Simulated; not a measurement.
CaZn under strains and displacements

Method: DFT PBEsol, scalar-relativistic, plane waves, PAW.

Settings: cutoff 420 eV, Γ-centred mesh 10×10×10 on the computed 2-atom cell, Gaussian smearing of 0.10 eV; no spin polarisation.

Reference cell:

```
Ca Zn
1.0
     3.64868    0.00000    0.00000
     0.00000    3.64868    0.00000
     0.00000    0.00000    3.64868
Ca Zn
1 1
Cartesian
  0.0000 0.0000 0.0000
  1.8243 1.8243 1.8243
```

Each variant moves atoms of this cell by the vectors given, if any (Å), and then applies a symmetric strain (tensor components, Cartesian axes). The reference cell isn't relaxed at this level. Energies are per atom at zero smearing, counted from the lowest variant. Pressure is positive in compression.

1. no strain; moves: Zn2 (-0.132, -0.047, 0.054)
2. strain (xx yy zz yz xz xy, %) 2.86 2.54 2.54 2.00 1.59 -1.59; moves: Ca1 (0.000, 0.177, 0.177); Zn2 (0.000, -0.177, -0.177)
3. no strain; moves: Zn2 (0.039, -0.023, -0.143)

**Question.** Order the variants by energy, lowest first.

**Answer.** 3 (0.0 meV/atom), 1 (0.1 meV/atom), 2 (134.3 meV/atom). Neighbours within 1 meV/atom are level.

**Question.** Order them by pressure, highest first.

**Answer.** 1 (-0.76 GPa), 3 (-0.76 GPa), 2 (-1.01 GPa).

Time and hardware: 3 timed runs behind this (PBEsol single point; inputs of 2 atoms) needed 7.1 to 12 s of wall time each, on one thread (processor not recorded). Launch command: `dft run input.yaml --threads 1 --pin off --max-ram 1331MiB --backend cpu --events-out ev --progress --plain --runs-dir out`. The program was a development build.
